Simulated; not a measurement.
**EuRhGe3 (EuGe3Rh-type): how the settings move a single-point run**

How sensitive is a single-point run of EuRhGe3 (EuGe3Rh-type) to its settings? A reference run comes first, then three runs with altered input.

Program: an electronic-structure code. Level of theory: reference: DFT PBE+U, scalar-relativistic, plane waves, PAW. These are calculated values, not measurements.

5 further runs of the same task are left out: 1 for a known fault of the program, 4 that didn't finish. Runs told in other sessions of the task aren't counted.

## (1) The structure to begin with

Symmetry: I4mm, No. 107, tetragonal system. The conventional cell has a = 4.463 Å, b = 4.463 Å, c = 10.196 Å, α = 90.00°, β = 90.00°, γ = 90.00°. Eu (site symmetry 4mm) is surrounded by 12 Ge at 3.28 to 3.42 Å and 5 Rh at 3.51 to 3.56 Å. Ge (site symmetry 2mm) is surrounded by 2 Rh at 2.47 Å and 2 Ge at 2.76 Å. Ge (site symmetry 4mm) is surrounded by 1 Rh at 2.42 Å and 4 Ge at 2.76 Å. Rh (site symmetry 4mm) has 5 Ge at 2.42 to 2.47 Å in its first shell of neighbours.

Structure file:

```cif
data_structure
_symmetry_space_group_name_H-M 'I4mm'
_symmetry_Int_Tables_number 107
_cell_length_a 4.4632
_cell_length_b 4.4632
_cell_length_c 10.1960
_cell_angle_alpha 90.000
_cell_angle_beta 90.000
_cell_angle_gamma 90.000
_cell_volume 203.11
loop_
_atom_site_label
_atom_site_type_symbol
_atom_site_symmetry_multiplicity
_atom_site_Wyckoff_symbol
_atom_site_fract_x
_atom_site_fract_y
_atom_site_fract_z
_atom_site_occupancy
Eu1 Eu 2 a 0.50000 0.50000 0.49982 1
Ge1 Ge 4 b 0.50000 0.00000 0.24519 1
Ge2 Ge 2 a 0.50000 0.50000 0.08651 1
Rh1 Rh 2 a 0.00000 0.00000 0.34910 1
```

## (2) Baseline

The input, input.yaml:

```yaml
crystal:
  lattice:
    - [-2.2316224136, 2.2316224136, 5.0980095055]
    - [2.2316224136, -2.2316224136, 5.0980095055]
    - [2.2316224136, 2.2316224136, -5.0980095055]
  atoms:
    - { symbol: Eu, position: [-0.0001826711, -0.0001826711, 0.0], spin: 7.6 }
    - { symbol: Ge, position: [0.2451886859, 0.7451886859, 0.5] }
    - { symbol: Ge, position: [0.7451886859, 0.2451886859, 0.5] }
    - { symbol: Ge, position: [0.5865055308, 0.5865055308, 0.0] }
    - { symbol: Rh, position: [0.3490997785, 0.3490997785, 0.0] }
basis:
  ecutwfc: 420
  ecutrho_ratio: 4
kpoints:
  mp_grid: { grid: [8, 8, 8] }
  band_path:
    path:
      - [[0.0, 0.0, 0.0], [0.0, 0.0, 0.5], [0.25, 0.25, 0.25], [0.0, 0.5, 0.0], [0.0, 0.0, 0.0], [0.5, 0.5, -0.5], [0.29790492, 0.70209508, -0.29790492]]
      - [[-0.29790492, 0.29790492, 0.29790492], [0.0, 0.0, 0.0]]
      - [[0.0, 0.0, 0.5], [-0.09580985, 0.09580985, 0.5]]
      - [[0.5, 0.5, -0.09580985], [0.5, 0.5, -0.5]]
    npoints: 14
hamiltonian:
  xc: pbe
  hubbard: { sites: [{ species: Eu, l: f, u_eff: 6.0 }] }
scf:
  occupations: { method: gaussian, width: 0.05 }
  lower_state_search: "off"
  n_extra_bands: 26
output:
  forces: true
  stress: true
  eigenvalues: true
  populations: true
  hubbard: { sites: [{ species: Eu, l: f }] }
  dos: { projected: true, de: 0.02, nscf_kmesh: { grid: [12, 12, 12] } }
  bader: true
  write_density: true
  write_potential: true
  elf: true
  volumetric_format: npy
magnetization:
  spin_polarized: true
checkpoint:
  read: start.run
  write: ck
  compress: false
  write_wavefunctions: false
  write_every: 100000
```

Run with:

```console
$ dft run input.yaml --threads 4 --pin off --max-ram 7168MiB --backend cpu --events-out ev --progress --plain --runs-dir out
```

Excerpt of the output:

```text
[...]
Basis set: ecut = 420 eV, 1993 PW (Γ), exchange–correlation on 90×90×90 points (8 copies of the dense FFT grid, shifted against one another)
[...]
Magnetic group: BNS 107.227 (UNI 887), of the structure as read, at distance tolerance 4.7e-5 Å
k-points: 59 of 512 (time reversal used)
[...]
SCF iter   1: F=—  HF=-28057.134013 eV  |F-HF|=—  |Δ(HF+E_count)|=         —  Δρ=2.87e-7 (↑2.87e-7 ↓2.86e-7)  dr2=3.07e-10  dr2_m=5.87e-12  M=6.973 μB ∫|m|=7.174 μB  β_m=0.30  ethr=8.72e-8  ⟨swp⟩=4.1  Hψ=54079  notcnv=0
[...]
preconditioner: auto → Kerker (q_TF=auto, 2.600 Å⁻¹)  [metal: Δε(μ)=0.026 eV  Ē_g=22.446 eV  σ=0.050 eV  W_gap=0.29  n_scr=32 (ndim 8)  ℏωp=29.9 eV  f_vac=0.000  D(μ)=1.88/eV (n_scr^D=10)]
[...]
SCF iter   2: F=-28057.134013 eV  HF=-28057.134013 eV  |F-HF|=2.91e-11  |Δ(HF+E_count)|=   1.66e-7  Δρ=1.14e-7 (↑1.14e-7 ↓9.63e-8)  dr2=4.28e-11  dr2_m=1.71e-12  M=6.973 μB ∫|m|=7.174 μB  ethr=1.00e-12  ⟨swp⟩=13.0  Hψ=51647  notcnv=0
[...]
SCF converged after 2 iterations
Magnetization: 6.9732 μB (41.4866 up, 34.5134 down)
[...]
Free energy (F): -28057.134013 eV
[...]
E sigma→0 (E₀):  -28057.132840 eV
[...]
Fermi energy:    12.692004 eV
[...]
  P = ⅓ Tr σ = 0.0030 GPa (0.030 kbar)
[...]
```

Run time: 2 min. Hardware: 4 threads of Arm Neoverse V2, shared host; peak memory 1.8 GiB.

## (3) Changing settings: ecutwfc 200 eV, ecutrho_ratio 9, xc_grid 2, lower_state_search left out

The input, input.yaml:

```yaml
crystal:
  lattice:
    - [-2.2316224136, 2.2316224136, 5.0980095055]
    - [2.2316224136, -2.2316224136, 5.0980095055]
    - [2.2316224136, 2.2316224136, -5.0980095055]
  atoms:
    - { symbol: Eu, position: [-0.0001826711, -0.0001826711, 0.0], spin: 7.0 }
    - { symbol: Ge, position: [0.2451886859, 0.7451886859, 0.5] }
    - { symbol: Ge, position: [0.7451886859, 0.2451886859, 0.5] }
    - { symbol: Ge, position: [0.5865055308, 0.5865055308, 0.0] }
    - { symbol: Rh, position: [0.3490997785, 0.3490997785, 0.0] }
basis:
  ecutwfc: "200 eV"
  ecutrho_ratio: 9
  xc_grid: 2
kpoints:
  mp_grid: { grid: [8, 8, 8] }
hamiltonian:
  xc: pbe
  hubbard: { sites: [{ species: Eu, l: f, u_eff: 6.0 }] }
scf:
  occupations: { method: gaussian, width: 0.05 }
output:
  forces: true
  stress: true
magnetization:
  spin_polarized: true
```

Run with:

```console
$ dft run input.yaml --threads 4 --pin off --max-ram 7168MiB --backend cpu --events-out ev --progress --plain --runs-dir out
```

Log (excerpt; [...] marks lines left out):

```text
Warning: basis.ecutwfc = 200 eV is below the records' recommended 420 eV, and the density's cutoff is lower with it unless basis.ecutrho_ratio is high enough to keep the records' density cutoff: compare with a run at a higher cutoff
Warning: RAYON_NUM_THREADS=4 ignored (pool sized by the plan → 4); use --threads N
Eu: projections on atomic orbitals take those of the free atom [Kr 4d10] 4f7 5s2 5p6 5d0 6s2, of charge +0.00 (hamiltonian.pseudopotentials.projection_atoms); the dataset's partial waves leave at most 1.0e-3 of an orbital's norm unspanned inside its sphere
Ge: projections on atomic orbitals take those of the free atom [Ar] 3d10 4s2 4p2, of charge +0.00 (hamiltonian.pseudopotentials.projection_atoms); the dataset's partial waves leave at most 1.2e-6 of an orbital's norm unspanned inside its sphere
Rh: projections on atomic orbitals take those of the free atom [Ar 3d10] 4s2 4p6 4d8 5s1, of charge +0.00 (hamiltonian.pseudopotentials.projection_atoms); the dataset's partial waves leave at most 8.9e-6 of an orbital's norm unspanned inside its sphere
[...]
Pseudopotentials: kind: paw
Pseudopotential: Eu, paw, valence charge 17, recommended cutoff 420 eV (normal), Eu.paw
Pseudopotential: Ge, paw, valence charge 14, recommended cutoff 420 eV (normal), Ge.paw
Pseudopotential: Rh, paw, valence charge 17, recommended cutoff 420 eV (normal), Rh.paw
Functional definition: PBE
[...]
Crystal: 5 atoms, lattice volume = 101.555 Å³
[...]
spin=Collinear: Kerker preconditioning applied to the charge; magnetization (m = ρ↑ − ρ↓) channel mixes plain (no charge-response kernel on spin).
[...]
SCF iter   7: F=-28010.805860 eV  HF=-28010.805860 eV  |F-HF|=2.08e-9  |Δ(HF+E_count)|=   1.68e-8  Δρ=2.02e-6 (↑2.02e-6 ↓1.57e-6)  dr2=1.16e-8  dr2_m=5.69e-10  M=7.049 μB ∫|m|=7.169 μB  ethr=1.32e-10  ⟨swp⟩=2.1  Hψ=17525  notcnv=0
[...]
SCF converged after 15 iterations (8 of them in the search for the orbital order of the open f shells)
Magnetization: 7.0491 μB (41.5245 up, 34.4755 down)
Absolute magnetization: 7.1676 μB (∫|ρ↑−ρ↓|, with the PAW one-centre terms)
Spin contamination: 0.0209 ħ² per cell (⟨S²⟩ above its minimum at these occupations)
Per-site moments (μB) at R_I (Å): [(6.9706268845024235, 1.351937610581889), (-0.006973068235200394, 1.0190198954448981), (-0.0069730682352000944, 1.0190198954448981), (-0.005391248809498765, 0.9984948450557672), (-0.024639174821937445, 0.9984948450557672)]
Free energy (F): -28010.805860 eV
[...]
E sigma→0 (E₀):  -28010.804407 eV
Entropy (-TS):   -0.002905 eV (-0.581 meV/atom)
Fermi energy:    12.541163 eV
[...]
--- Forces (eV/Å), atoms counted from 1 ---
  atom   1  Eu    -0.00000000    -0.00000000    -0.81252663
  atom   2  Ge     0.00000000     0.00000000     0.36287013
  atom   3  Ge     0.00000000    -0.00000000     0.36287013
  atom   4  Ge     0.00000000     0.00000000     0.13257718
  atom   5  Rh     0.00000000    -0.00000000    -0.04603869
[...]
--- Stress (GPa, compression-positive) ---
        2.449708       0.000000       0.000000
        0.000000       2.449708      -0.000000
        0.000000      -0.000000      -1.236793
  P = ⅓ Tr σ = 1.2209 GPa (12.209 kbar)
Occupation matrices written to <dir>
```

Run time: 20 s. Hardware: 4 threads of Arm Neoverse V2, shared host; peak memory 0.68 GiB.

Changing the cutoff and search for lower states moves the energy by +9.27 eV/atom, and the pressure goes from 0.0 to 1.2 GPa and the largest force goes from 0.00 to 0.81 eV/Å. The log warns that the cutoff is under what these potentials recommend, so the shift holds truncation error.

## (4) Variant: preconditioner local_kerker, lower_state_search left out

The input, input.yaml:

```yaml
crystal:
  lattice:
    - [-2.2316224136, 2.2316224136, 5.0980095055]
    - [2.2316224136, -2.2316224136, 5.0980095055]
    - [2.2316224136, 2.2316224136, -5.0980095055]
  atoms:
    - { symbol: Eu, position: [-0.0001826711, -0.0001826711, 0.0], spin: 7.0 }
    - { symbol: Ge, position: [0.2451886859, 0.7451886859, 0.5] }
    - { symbol: Ge, position: [0.7451886859, 0.2451886859, 0.5] }
    - { symbol: Ge, position: [0.5865055308, 0.5865055308, 0.0] }
    - { symbol: Rh, position: [0.3490997785, 0.3490997785, 0.0] }
basis:
  ecutwfc: 420
  ecutrho_ratio: 4
kpoints:
  mp_grid: { grid: [8, 8, 8] }
hamiltonian:
  xc: pbe
  hubbard: { sites: [{ species: Eu, l: f, u_eff: 6.0 }] }
scf:
  occupations: { method: gaussian, width: 0.05 }
  mixing: { preconditioner: local_kerker }
output:
  forces: true
  stress: true
  write_density: true
  write_potential: true
  elf: true
  volumetric_format: npy
magnetization:
  spin_polarized: true
```

Run with:

```console
$ dft run input.yaml --threads 4 --pin off --max-ram 7168MiB --backend cpu --events-out ev --progress --plain --runs-dir out
```

Log (excerpt; [...] marks lines left out):

```text
Warning: RAYON_NUM_THREADS=4 ignored (pool sized by the plan → 4); use --threads N
Eu: projections on atomic orbitals take those of the free atom [Kr 4d10] 4f7 5s2 5p6 5d0 6s2, of charge +0.00 (hamiltonian.pseudopotentials.projection_atoms); the dataset's partial waves leave at most 1.0e-3 of an orbital's norm unspanned inside its sphere
Ge: projections on atomic orbitals take those of the free atom [Ar] 3d10 4s2 4p2, of charge +0.00 (hamiltonian.pseudopotentials.projection_atoms); the dataset's partial waves leave at most 1.2e-6 of an orbital's norm unspanned inside its sphere
Rh: projections on atomic orbitals take those of the free atom [Ar 3d10] 4s2 4p6 4d8 5s1, of charge +0.00 (hamiltonian.pseudopotentials.projection_atoms); the dataset's partial waves leave at most 8.9e-6 of an orbital's norm unspanned inside its sphere
[...]
[... 1 set-up line as earlier in the session ...]
[...]
Per-site moments (μB) at R_I (Å): [(6.907845188572171, 1.351937610581889), (-0.011935436855153532, 1.0190198954448981), (-0.011935436855153306, 1.0190198954448981), (-0.011088754158357196, 0.9984948450557672), (-0.035887678742983674, 0.9984948450557672)]
Free energy (F): -28057.134013 eV
[...]
E sigma→0 (E₀):  -28057.132840 eV
Entropy (-TS):   -0.002347 eV (-0.469 meV/atom)
Fermi energy:    12.692000 eV
[...]
--- Forces (eV/Å), atoms counted from 1 ---
  atom   1  Eu    -0.00000000    -0.00000000     0.00238441
  atom   2  Ge    -0.00000000     0.00000000    -0.00082653
  atom   3  Ge     0.00000000    -0.00000000    -0.00082653
  atom   4  Ge    -0.00000000     0.00000000    -0.00030194
  atom   5  Rh     0.00000000    -0.00000000    -0.00043116
[...]
--- Stress (GPa, compression-positive) ---
        0.009761       0.000000       0.000000
        0.000000       0.009761      -0.000000
        0.000000      -0.000000      -0.011297
  P = ⅓ Tr σ = 0.0027 GPa (0.027 kbar)
--- Band table (eV; the first three rows and the last of 118) ---
[...]
Occupation matrices written to <dir>
```

Run time: 47 s. Hardware: 4 threads of Arm Neoverse V2, shared host; peak memory 0.97 GiB.

The changed input (mixing and search for lower states) leaves the energy the same to the digits printed.

## (5) Changing settings: dispersion d3bj, lower_state_search left out

The input, input.yaml:

```yaml
crystal:
  lattice:
    - [-2.2316224136, 2.2316224136, 5.0980095055]
    - [2.2316224136, -2.2316224136, 5.0980095055]
    - [2.2316224136, 2.2316224136, -5.0980095055]
  atoms:
    - { symbol: Eu, position: [-0.0001826711, -0.0001826711, 0.0], spin: 7.0 }
    - { symbol: Ge, position: [0.2451886859, 0.7451886859, 0.5] }
    - { symbol: Ge, position: [0.7451886859, 0.2451886859, 0.5] }
    - { symbol: Ge, position: [0.5865055308, 0.5865055308, 0.0] }
    - { symbol: Rh, position: [0.3490997785, 0.3490997785, 0.0] }
basis:
  ecutwfc: 420
  ecutrho_ratio: 4
kpoints:
  mp_grid: { grid: [8, 8, 8] }
hamiltonian:
  xc: pbe
  hubbard: { sites: [{ species: Eu, l: f, u_eff: 6.0 }] }
  dispersion: d3bj
scf:
  occupations: { method: gaussian, width: 0.05 }
output:
  forces: true
  stress: true
magnetization:
  spin_polarized: true
```

Run with:

```console
$ dft run input.yaml --threads 4 --pin off --max-ram 7168MiB --backend cpu --events-out ev --progress --plain --runs-dir out
```

Log (excerpt; [...] marks lines left out):

```text
Warning: RAYON_NUM_THREADS=4 ignored (pool sized by the plan → 4); use --threads N
Eu: projections on atomic orbitals take those of the free atom [Kr 4d10] 4f7 5s2 5p6 5d0 6s2, of charge +0.00 (hamiltonian.pseudopotentials.projection_atoms); the dataset's partial waves leave at most 1.0e-3 of an orbital's norm unspanned inside its sphere
Ge: projections on atomic orbitals take those of the free atom [Ar] 3d10 4s2 4p2, of charge +0.00 (hamiltonian.pseudopotentials.projection_atoms); the dataset's partial waves leave at most 1.2e-6 of an orbital's norm unspanned inside its sphere
Rh: projections on atomic orbitals take those of the free atom [Ar 3d10] 4s2 4p6 4d8 5s1, of charge +0.00 (hamiltonian.pseudopotentials.projection_atoms); the dataset's partial waves leave at most 8.9e-6 of an orbital's norm unspanned inside its sphere
[...]
[... 1 set-up line as earlier in the session ...]
[...]
Spin contamination: 0.0534 ħ² per cell (⟨S²⟩ above its minimum at these occupations)
Per-site moments (μB) at R_I (Å): [(6.907835994723961, 1.351937610581889), (-0.011935559170253924, 1.0190198954448981), (-0.011935559170253945, 1.0190198954448981), (-0.011088382219742272, 0.9984948450557672), (-0.03589027136516249, 0.9984948450557672)]
Free energy (F): -28059.100249 eV
[...]
E sigma→0 (E₀):  -28059.099076 eV
Entropy (-TS):   -0.002347 eV (-0.469 meV/atom)
Fermi energy:    12.692020 eV
[...]
--- Forces (eV/Å), atoms counted from 1 ---
  atom   1  Eu    -0.00000000    -0.00000000     0.00460272
  atom   2  Ge     0.00000000     0.00000000    -0.00210130
  atom   3  Ge     0.00000000    -0.00000000    -0.00210130
  atom   4  Ge    -0.00000000     0.00000000    -0.00281313
  atom   5  Rh     0.00000000    -0.00000000     0.00237737
[...]
--- Stress (GPa, compression-positive) ---
       -3.195840       0.000000      -0.000000
        0.000000      -3.195840      -0.000000
       -0.000000      -0.000000      -3.157427
  P = ⅓ Tr σ = -3.1830 GPa (-31.830 kbar)
Occupation matrices written to <dir>
```

Wall time 45 s (4 threads of Arm Neoverse V2, shared host); peak memory 0.98 GiB.

The energy moves by -393.2 meV/atom, nearly all of it the dispersion term itself (-393.2 meV/atom); that offset belongs to the model and is no gain or loss of stability; the pressure goes from 0.0 to -3.2 GPa.

## (6) Comparison

| run | ending | energy change | pressure (GPa) | gap (eV) | abs. moment (μB) | force (eV/Å) | cycles | time |
| --- | --- | --- | --- | --- | --- | --- | --- | --- |
| reference | converged | 0 | 0.0 | 0.00 | 7.17 | 0.00 | - | 2 min |
| 1: ecutwfc 200 eV, ecutrho_ratio 9, xc_grid 2, lower_state_search left out | converged | +9.27 eV/atom | 1.2 | 0.00 | 7.17 | 0.81 | 15 | 20 s |
| 2: preconditioner local_kerker, lower_state_search left out | converged | 0.0 meV/atom | 0.0 | 0.00 | 7.17 | 0.00 | 16 | 47 s |
| 3: dispersion d3bj, lower_state_search left out | converged | -393.2 meV/atom (dispersion and other settings together) | -3.2 | 0.00 | 7.17 | 0.00 | 17 | 45 s |

Times don't compare one to one where runs were asked for different outputs or read a saved state (see the inputs); cycles may leave out searches for a lower state.

Residual by cycle in the longest SCF loop of each run; runs are numbered as in the table. The quantity is the density residual dr2, in eV.

| cycle | reference | run 1 | run 2 | run 3 |
| --- | --- | --- | --- | --- |
| 1 | 3.1e-10 | 37.3 | 16.9 | 16.9 |
| 2 | 4.3e-11 | 2.41 | 0.766 | 0.823 |
| 3 | - | 1.26 | 0.409 | 0.411 |
| 4 | - | 0.226 | 0.0597 | 0.048 |
| 5 | - | 0.037 | 0.0069 | 0.0083 |
| 6 | - | 0.00502 | 0.00252 | 0.0029 |
| 7 | - | 4.7e-4 | 1.7e-4 | 0.00107 |
| 8 | - | 5.5e-5 | 1.0e-4 | 3.6e-4 |
| 9 | - | - | - | 3.3e-5 |

Of the converged runs whose energies compare with the reference's, «ecutwfc 200 eV, ecutrho_ratio 9, xc_grid 2, lower_state_search left out» moves the energy most (+9.27 eV/atom). Run 1 ran under the cutoff that the potentials recommend, as the log warns, so basis error is mixed into its values.
